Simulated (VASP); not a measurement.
## YN: single point with r2SCAN

Crystal: YN.

```
Y N
1.0
     0.00000    2.64799    2.64799
     2.64799    0.00000    2.64799
     2.64799    2.64799    0.00000
Y N
1 1
Direct
  0.00000 0.00000 0.00000
  0.75000 0.75000 0.75000
```

The cell comes from a database or a generator and needn't be the stable form of this composition.

```json
{
  "Program": "VASP 6.6.1",
  "Task": "single point",
  "Functional": "r2SCAN",
  "Potentials or basis": "VASP PAW PBE potentials, release 64 (Y_sv, N)",
  "Cutoff": "520 eV",
  "k mesh": "6 × 6 × 6",
  "Occupations": "gaussian, width 0.1 eV",
  "Spin": "no spin polarisation"
}
```

```json
{"Pressure": "-2.0 GPa", "Band gap on the k mesh": "2.48 eV, indirect (least direct gap 2.60 eV)"}
```

Levels at points of the mesh, in eV from the valence-band top:
| k point | band 4 | band 5 | band 6 | band 7 | band 8 | band 9 | band 10 | band 11 | band 12 | band 13 |
| --- | --- | --- | --- | --- | --- | --- | --- | --- | --- | --- |
| (0.00, 0.00, 0.00) | -20.84 | -12.57 | -1.53 | -1.53 | -1.53 | 2.48 | 5.92 | 5.92 | 9.07 | 9.07 |
| (0.50, 0.00, 0.00) | -20.92 | -11.82 | -1.51 | -1.02 | -1.02 | 4.73 | 6.23 | 6.23 | 7.23 | 8.21 |
| (0.50, 0.50, 0.00) | -21.04 | -11.57 | -2.54 | -0.02 | -0.02 | 2.66 | 5.66 | 7.50 | 7.89 | 7.89 |

It took 65 s on 1 thread of Intel(R) Xeon(R) Platinum 8259CL CPU @ 2.50GHz (Skylake/Cascade Lake), on a shared host, peak memory 0.18 GiB.

Caveat: the PAW data sets were made with another functional, which shifts forces and pressure a little. A k mesh can miss the band edges.
